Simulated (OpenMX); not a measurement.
# TaS2 (R3m) in OpenMX: equation of state

How stiff is TaS2 in PBE, and what volume does it want? The cell is scaled to several volumes.

Program: OpenMX 3.8.5. These are calculated values, not measurements. Logs are shortened: lines on timing, memory, paths and dates and some standing lists are left out, and cuts for length are marked.

## (1) Starting point

It takes space group R3m (No. 160, trigonal). Conventional cell: a = 3.338 Å, b = 3.338 Å, c = 18.985 Å, α = 90.00°, β = 90.00°, γ = 120.00°. Ta (site symmetry 3m) is surrounded by 6 S at 2.47 Å. S (site symmetry 3m) is surrounded by 3 Ta at 2.47 Å. S (site symmetry 3m) has 3 Ta at 2.47 Å as nearest neighbours.

Measurements of this composition are mostly on another form, of space group No. 194.

## (2) Single point, PBE, 19.94 Å³/atom (volume scaled by 0.98)

The input, TaS2.dat:

```
System.CurrrentDirectory             ./
System.Name                          TaS2
DATA.PATH                            ./DFT_DATA13
level.of.stdout                      1
level.of.fileout                     0
Species.Number                       2
<Definition.of.Atomic.Species
  Ta  Ta7.0-s3p2d2f1         Ta_PBE13
  S   S7.0-s2p2d1f1          S_PBE13
Definition.of.Atomic.Species>

Atoms.Number                         3
Atoms.SpeciesAndCoordinates.Unit     FRAC
<Atoms.SpeciesAndCoordinates
    1  Ta    0.1667489900    0.1667489900    0.1667489900   6.500  6.500
    2  S     0.4184459300    0.4184459300    0.4184459300   3.000  3.000
    3  S     0.5818050800    0.5818050800    0.5818050800   3.000  3.000
Atoms.SpeciesAndCoordinates>

Atoms.UnitVectors.Unit               Ang
<Atoms.UnitVectors
     1.6576125910    0.9570230756    6.2859397289
    -1.6576125910    0.9570230756    6.2859397289
     0.0000000000   -1.9140461512    6.2859397289
Atoms.UnitVectors>

scf.XcType                           GGA-PBE
scf.SpinPolarization                 off
scf.ElectronicTemperature            580.226
scf.maxIter                          100
scf.EigenvalueSolver                 band
scf.Kgrid                            9 9 9
scf.Mixing.Type                      rmm-diisk
scf.Init.Mixing.Weight               0.05
scf.Min.Mixing.Weight                0.001
scf.Max.Mixing.Weight                0.3
scf.Mixing.History                   25
scf.Mixing.StartPulay                8
scf.criterion                        1.0e-8
MD.Type                              nomd
scf.Ngrid                            35 35 35
scf.energycutoff                     400.0
```

Potentials or basis: OpenMX 2013 PBE set, Ta7.0-s3p2d2f1, S7.0-s2p2d1f1, fixed grid of 35 × 35 × 35 points.

The run is started by

```console
> openmx TaS2.dat -nt 1 > TaS2.std
```

TaS2.out:

```text
Required cutoff energy (Ryd) for 3D-grids = 420.2451
      Used cutoff energy (Ryd) for 3D-grids = 420.2451, 420.2451, 420.2451
  Num. of grids of a-, b-, and c-axes = 35, 35, 35

  Num.Grid1.    35
  Num.Grid2.    35
  Num.Grid3.    35

  Cell_Volume =    403.760116237418 (Bohr^3)
  GridVol     =      0.009417145568 (Bohr^3)
  Cell vectors (bohr) of the grid cell (gtv)
    gtv_a =  0.089498102635,  0.051671753647,  0.339391533381
    gtv_b = -0.089498102635,  0.051671753647,  0.339391533381
    gtv_c =  0.000000000000, -0.103343507293,  0.339391533381
    |gtv_a| =  0.354776681070
    |gtv_b| =  0.354776681070
    |gtv_c| =  0.354776681069

***********************************************************

***********************************************************
                  SCF history at MD= 1
***********************************************************

   SCF=   1  NormRD=  1.000000000000  Uele= -21.296986631089
   SCF=   2  NormRD=  0.723034149747  Uele= -21.361096764997
   SCF=   3  NormRD=  0.560053429915  Uele= -21.440900751271
   SCF=   4  NormRD=  0.314386348469  Uele= -21.553784089203
   SCF=   5  NormRD=  0.207804791191  Uele= -21.517989168810
   SCF=   6  NormRD=  0.143366075965  Uele= -21.501805405200
   SCF=   7  NormRD=  0.100387316781  Uele= -21.491897955291
   SCF=   8  NormRD=  0.070553437830  Uele= -21.486082052471
   SCF=   9  NormRD=  0.003198907664  Uele= -21.476546790914
   SCF=  10  NormRD=  0.002928073093  Uele= -21.472682000331
   SCF=  11  NormRD=  0.001176290576  Uele= -21.475466458217
   SCF=  12  NormRD=  0.000055803598  Uele= -21.474641696479
   SCF=  13  NormRD=  0.000037644311  Uele= -21.474639578529
   SCF=  14  NormRD=  0.000034604298  Uele= -21.474631046380
   SCF=  15  NormRD=  0.000001594491  Uele= -21.474623207517
   SCF=  16  NormRD=  0.000000106156  Uele= -21.474624237613
   SCF=  17  NormRD=  0.000000030871  Uele= -21.474624353313
   SCF=  18  NormRD=  0.000000008060  Uele= -21.474624346747

***********************************************************
        Total energy (Hartree) at MD = 1
***********************************************************

  Uele.        -21.474624346747

  Ukin.         25.542955225223
  UH0.        -977.430036188462
  UH1.           0.017292079316
  Una.         -36.520174787732
  Unl.           6.177802385336
  Uxc0.        -12.189100398557
  Uxc1.        -12.189100398557
  Ucore.       916.506036838176
  Uhub.          0.000000000000
  Ucs.           0.000000000000
  Uzs.           0.000000000000
  Uzo.           0.000000000000
  Uef.           0.000000000000
  UvdW           0.000000000000
  Utot.        -90.084325245256

  Note:
[... 19 lines left out ...]
  (see also PRB 72, 045121(2005) for the energy contributions)

  Chemical potential (Hartree)      -0.221198707095

***********************************************************
           Eigenvalues (Hartree) of SCF KS-eq.
***********************************************************

   Chemical Potential (Hatree) =  -0.22119870709487
   Number of States            =  25.00000000000004
   Eigenvalues
              Up-spin           Down-spin

   kloop=0
   k1=  -0.44444 k2=  -0.44445 k3=  -0.44444

    1   -2.70776914223373  -2.70776914223373
    2   -1.50907013175128  -1.50907013175128
    3   -1.50607987896235  -1.50607987896235
    4   -1.50607986759533  -1.50607986759533
    5   -0.73724159455225  -0.73724159455225
    6   -0.68553976770365  -0.68553976770365
[... 11 lines left out ...]
   18   -0.04004809704251  -0.04004809704251
   19    0.10163784234193   0.10163784234193
   [... 47 higher levels ...]

   kloop=1
   k1=  -0.44444 k2=  -0.44445 k3=  -0.33333

    1   -2.70771714378264  -2.70771714378264
    2   -1.50881505486957  -1.50881505486957
    3   -1.50735539251098  -1.50735539251098
    4   -1.50637287903418  -1.50637287903418
    5   -0.73128851612666  -0.73128851612666
    6   -0.68282716580009  -0.68282716580009
[... 11 lines left out ...]
   18   -0.00839440452748  -0.00839440452748
   19    0.12324496030290   0.12324496030290
   [... 47 higher levels ...]

   [... 362 further k-points ...]

   kloop=364
   k1=   0.00000 k2=  -0.00000 k3=   0.00000

    1   -2.70777135732830  -2.70777135732830
    2   -1.50905679328208  -1.50905679328208
    3   -1.50608149371449  -1.50608149371449
    4   -1.50608148298180  -1.50608148298180
    5   -0.74291355592063  -0.74291355592063
    6   -0.67496393524976  -0.67496393524976
[... 11 lines left out ...]
   18   -0.04652342047206  -0.04652342047206
   19    0.08943522209769   0.08943522209769
   [... 47 higher levels ...]

***********************************************************
                   Mulliken populations
***********************************************************

  Total spin moment (muB)   0.000000000

                    Up spin      Down spin     Sum           Diff
      1   Ta      6.301908389  6.301908389  12.603816777   0.000000000
[... 39 lines left out ...]
  f5z^2-3r^2  0    0.028590991  0.028590991   0.057181982   0.000000000
  f5xz^2-xr^2 0    0.033359158  0.033359158   0.066718316   0.000000000
  f5yz^2-yr^2 0    0.033359152  0.033359152   0.066718305   0.000000000
  fzx^2-zy^2  0    0.037826643  0.037826643   0.075653286   0.000000000
  fxyz        0    0.037826634  0.037826634   0.075653268   0.000000000
  fx^3-3*xy^2 0    0.026049105  0.026049105   0.052098211   0.000000000
  f3yx^2-y^3  0    0.021967305  0.021967305   0.043934611   0.000000000
   sum over m      0.218978989  0.218978989   0.437957978   0.000000000
   sum over m+mul  0.218978989  0.218978989   0.437957978   0.000000000

    2    S          Up spin      Down spin     Sum           Diff
            multiple
  s           0    0.917243740  0.917243740   1.834487481   0.000000000
   sum over m      0.917243740  0.917243740   1.834487481   0.000000000
  s           1   -0.002734612 -0.002734612  -0.005469225   0.000000000
   sum over m     -0.002734612 -0.002734612  -0.005469225   0.000000000
   sum over m+mul  0.914509128  0.914509128   1.829018256   0.000000000
  px          0    0.684882647  0.684882647   1.369765295   0.000000000
  py          0    0.684882596  0.684882596   1.369765192   0.000000000
  pz          0    0.728420184  0.728420184   1.456840368   0.000000000
   sum over m      2.098185428  2.098185428   4.196370855   0.000000000
  px          1    0.003292585  0.003292585   0.006585169   0.000000000
  py          1    0.003292612  0.003292612   0.006585225   0.000000000
  pz          1    0.000798477  0.000798477   0.001596954   0.000000000
   sum over m      0.007383674  0.007383674   0.014767347   0.000000000
   sum over m+mul  2.105569101  2.105569101   4.211138203   0.000000000
  d3z^2-r^2   0    0.019480598  0.019480598   0.038961195   0.000000000
  dx^2-y^2    0    0.019049456  0.019049456   0.038098912   0.000000000
  dxy         0    0.019049471  0.019049471   0.038098941   0.000000000
  dxz         0    0.018428609  0.018428609   0.036857219   0.000000000
  dyz         0    0.018428605  0.018428605   0.036857210   0.000000000
   sum over m      0.094436739  0.094436739   0.188873478   0.000000000
   sum over m+mul  0.094436739  0.094436739   0.188873478   0.000000000
  f5z^2-3r^2  0   -0.004912586 -0.004912586  -0.009825172   0.000000000
  f5xz^2-xr^2 0    0.000085943  0.000085943   0.000171885   0.000000000
  f5yz^2-yr^2 0    0.000085937  0.000085937   0.000171874   0.000000000
  fzx^2-zy^2  0    0.002944187  0.002944187   0.005888373   0.000000000
  fxyz        0    0.002944408  0.002944408   0.005888816   0.000000000
  fx^3-3*xy^2 0   -0.012309827 -0.012309827  -0.024619654   0.000000000
  f3yx^2-y^3  0   -0.002138638 -0.002138638  -0.004277276   0.000000000
   sum over m     -0.013300577 -0.013300577  -0.026601154   0.000000000
   sum over m+mul -0.013300577 -0.013300577  -0.026601154   0.000000000

    3    S          Up spin      Down spin     Sum           Diff
            multiple
  s           0    0.917158595  0.917158595   1.834317189   0.000000000
   sum over m      0.917158595  0.917158595   1.834317189   0.000000000
  s           1   -0.003351350 -0.003351350  -0.006702701   0.000000000
   sum over m     -0.003351350 -0.003351350  -0.006702701   0.000000000
   sum over m+mul  0.913807244  0.913807244   1.827614489   0.000000000
  px          0    0.685272577  0.685272577   1.370545155   0.000000000
  py          0    0.685272526  0.685272526   1.370545053   0.000000000
  pz          0    0.727030886  0.727030886   1.454061771   0.000000000
   sum over m      2.097575989  2.097575989   4.195151979   0.000000000
  px          1    0.003282289  0.003282289   0.006564579   0.000000000
  py          1    0.003282441  0.003282441   0.006564883   0.000000000
  pz          1    0.000078247  0.000078247   0.000156494   0.000000000
   sum over m      0.006642978  0.006642978   0.013285956   0.000000000
   sum over m+mul  2.104218967  2.104218967   4.208437934   0.000000000
  d3z^2-r^2   0    0.019450613  0.019450613   0.038901226   0.000000000
  dx^2-y^2    0    0.018990261  0.018990261   0.037980522   0.000000000
  dxy         0    0.018990269  0.018990269   0.037980539   0.000000000
  dxz         0    0.018207027  0.018207027   0.036414055   0.000000000
  dyz         0    0.018207030  0.018207030   0.036414060   0.000000000
   sum over m      0.093845201  0.093845201   0.187690402   0.000000000
   sum over m+mul  0.093845201  0.093845201   0.187690402   0.000000000
  f5z^2-3r^2  0   -0.005581395 -0.005581395  -0.011162791   0.000000000
  f5xz^2-xr^2 0   -0.000337721 -0.000337721  -0.000675442   0.000000000
  f5yz^2-yr^2 0   -0.000337699 -0.000337699  -0.000675397   0.000000000
  fzx^2-zy^2  0    0.002281383  0.002281383   0.004562766   0.000000000
  fxyz        0    0.002280902  0.002280902   0.004561804   0.000000000
  fx^3-3*xy^2 0   -0.012186817 -0.012186817  -0.024373633   0.000000000
  f3yx^2-y^3  0   -0.001112845 -0.001112845  -0.002225691   0.000000000
   sum over m     -0.014994192 -0.014994192  -0.029988384   0.000000000
   sum over m+mul -0.014994192 -0.014994192  -0.029988384   0.000000000

***********************************************************
       xyz-coordinates (Ang) and forces (Hartree/Bohr)
***********************************************************

<coordinates.forces
  3
    1    Ta     0.00000  -0.00000   3.14452  -0.000000005437  0.000351158094  0.000572238632
    2     S     0.00000   0.00000   7.89098   0.000000039173 -0.000175097863 -0.012808975083
    3     S    -0.00000  -0.00000  10.97158  -0.000000033724 -0.000176061291  0.012241375129
coordinates.forces>

***********************************************************
       Fractional coordinates of the final structure
***********************************************************

     1     Ta     0.16674899000000   0.16674899000000   0.16674899000000
     2      S     0.41844593000000   0.41844593000000   0.41844593000000
     3      S     0.58180508000000   0.58180508000000   0.58180508000000
```

Run time: 5.8 min. Hardware: 1 thread of Intel Xeon at 2.70GHz, shared host; peak memory 0.64 GiB.

What came out:

```
Free energy            : -2451.3386 eV
Largest force          : 0.659 eV/Å
Band gap on the k mesh : none (metal or under the smearing width)
Mulliken charges       : Ta +0.40; S -0.20, -0.19 e
```

Caveat: Mulliken charges move with the basis; the basis of atomic orbitals isn't converged, which shifts pressures, moduli and gaps.

## (3) Single point, PBE, 20.76 Å³/atom (volume scaled by 1.02)

TaS2.dat, as its differences from that of step 2:

```diff
@@ -21,5 +21,5 @@
 <Atoms.UnitVectors
-     1.6576125910    0.9570230756    6.2859397289
-    -1.6576125910    0.9570230756    6.2859397289
-     0.0000000000   -1.9140461512    6.2859397289
+     1.6798650797    0.9698705560    6.3703248281
+    -1.6798650797    0.9698705560    6.3703248281
+     0.0000000000   -1.9397411120    6.3703248281
 Atoms.UnitVectors>
```

Potentials or basis: OpenMX 2013 PBE set, Ta7.0-s3p2d2f1, S7.0-s2p2d1f1, fixed grid of 35 × 35 × 35 points.

The run is started by

```console
> openmx TaS2.dat -nt 1 > TaS2.std
```

It took 4.9 min on 1 thread of Intel Xeon at 2.70GHz, shared host; peak memory 0.61 GiB.

It converged, with:

- Free energy: -2451.3878 eV
- Largest force: 0.047 eV/Å
- Band gap on the k mesh: none (metal or under the smearing width)
- Mulliken charges: Ta +0.44; S -0.22, -0.21 e

Caveat: Mulliken charges move with the basis; the basis of atomic orbitals isn't converged, which shifts pressures, moduli and gaps.

## (4) Single point, PBE, 19.54 Å³/atom (volume scaled by 0.96)

TaS2.dat, as its differences from that of step 3:

```diff
@@ -21,5 +21,5 @@
 <Atoms.UnitVectors
-     1.6798650797    0.9698705560    6.3703248281
-    -1.6798650797    0.9698705560    6.3703248281
-     0.0000000000   -1.9397411120    6.3703248281
+     1.6462587237    0.9504679173    6.2428839959
+    -1.6462587237    0.9504679173    6.2428839959
+     0.0000000000   -1.9009358346    6.2428839959
 Atoms.UnitVectors>
```

The run is started by

```console
> openmx TaS2.dat -nt 1 > TaS2.std
```

It took 5.9 min on 1 thread of Intel Xeon at 2.70GHz, shared host; peak memory 0.65 GiB.

It converged, with:

* Free energy: -2451.2824 eV
* Largest force: 1.001 eV/Å
* Band gap on the k mesh: none (metal or under the smearing width)
* Mulliken charges: Ta +0.37; S -0.19, -0.18 e

Caveat: Mulliken charges move with the basis; the basis of atomic orbitals isn't converged, which shifts pressures, moduli and gaps; forces of over 1 eV/Å show positions far from the minimum, so gaps and moduli don't describe the material at rest.

## (5) Single point, PBE, 21.16 Å³/atom (volume scaled by 1.04)

TaS2.dat, as its differences from that of step 4:

```diff
@@ -21,5 +21,5 @@
 <Atoms.UnitVectors
-     1.6462587237    0.9504679173    6.2428839959
-    -1.6462587237    0.9504679173    6.2428839959
-     0.0000000000   -1.9009358346    6.2428839959
+     1.6907736002    0.9761685932    6.4116917329
+    -1.6907736002    0.9761685932    6.4116917329
+     0.0000000000   -1.9523371864    6.4116917329
 Atoms.UnitVectors>
```

The run is started by

```console
> openmx TaS2.dat -nt 1 > TaS2.std
```

Run time: 5.1 min. Hardware: 1 thread of Intel Xeon at 2.70GHz, shared host; peak memory 0.52 GiB.

It converged, with:

* Free energy: -2451.3850 eV
* Largest force: 0.260 eV/Å
* Band gap on the k mesh: none (metal or under the smearing width)
* Mulliken charges: Ta +0.46; S -0.23, -0.22 e

Caveat: Mulliken charges move with the basis; the basis of atomic orbitals isn't converged, which shifts pressures, moduli and gaps.

## (6) Single point, PBE, 19.13 Å³/atom (volume scaled by 0.94)

TaS2.dat, as its differences from that of step 5:

```diff
@@ -21,5 +21,5 @@
 <Atoms.UnitVectors
-     1.6907736002    0.9761685932    6.4116917329
-    -1.6907736002    0.9761685932    6.4116917329
-     0.0000000000   -1.9523371864    6.4116917329
+     1.6347460483    0.9438210711    6.1992260361
+    -1.6347460483    0.9438210711    6.1992260361
+     0.0000000000   -1.8876421421    6.1992260361
 Atoms.UnitVectors>
```

Potentials or basis: OpenMX 2013 PBE set, Ta7.0-s3p2d2f1, S7.0-s2p2d1f1, fixed grid of 35 × 35 × 35 points.

The run is started by

```console
> openmx TaS2.dat -nt 1 > TaS2.std
```

Wall time 6 min (1 thread of Intel Xeon at 2.70GHz, shared host); peak memory 0.66 GiB.

The run converged. Its results:

- Free energy: -2451.2025 eV
- Largest force: 1.367 eV/Å
- Band gap on the k mesh: none (metal or under the smearing width)
- Mulliken charges: Ta +0.35; S -0.18, -0.17 e

Caveat: Mulliken charges move with the basis; the basis of atomic orbitals isn't converged, which shifts pressures, moduli and gaps; forces of over 1 eV/Å show positions far from the minimum, so gaps and moduli don't describe the material at rest.

## (7) Single point, PBE, 21.57 Å³/atom (volume scaled by 1.06)

TaS2.dat, as its differences from that of step 6:

```diff
@@ -21,5 +21,5 @@
 <Atoms.UnitVectors
-     1.6347460483    0.9438210711    6.1992260361
-    -1.6347460483    0.9438210711    6.1992260361
-     0.0000000000   -1.8876421421    6.1992260361
+     1.7015431491    0.9823863952    6.4525316348
+    -1.7015431491    0.9823863952    6.4525316348
+     0.0000000000   -1.9647727904    6.4525316348
 Atoms.UnitVectors>
```

The run is started by

```console
> openmx TaS2.dat -nt 1 > TaS2.std
```

Wall time 5.2 min (1 thread of Intel Xeon at 2.70GHz, shared host); peak memory 0.52 GiB.

It converged, with:

```yaml
Free_energy: -2451.3662 eV
Largest_force: 0.520 eV/Å
Band_gap_on_the_k_mesh: none (metal or under the smearing width)
Mulliken_charges: Ta +0.47; S -0.24, -0.23 e
```

Caveat: Mulliken charges move with the basis; the basis of atomic orbitals isn't converged, which shifts pressures, moduli and gaps.

## (8) Equation of state, PBE

No new run: the results of the series are fitted here.

It converged, with:

```yaml
Equilibrium_volume: 20.89 Å³/atom
Bulk_modulus_at_fixed_shape_and_positions: 115 GPa
Pressure_derivative_of_the_bulk_modulus: 4.1
```

Energy against volume, from the lowest point:
```
volume (Å³/atom)  energy (meV/atom)
          19.130              61.75
          19.537              35.13
          19.944              16.42
          20.351               4.96
          20.758               0.00
          21.165               0.92
          21.572               7.20
```

Caveat: volumes in these bases differ from converged ones by about 1 %, for some elements by several; the cell was scaled at fixed shape and fractional positions, which overstates the stiffness of a crystal with free parameters, most of all of layers and chains; the basis of atomic orbitals isn't converged, which shifts pressures, moduli and gaps. Spin-orbit coupling is left out, which matters for the levels of Ta.
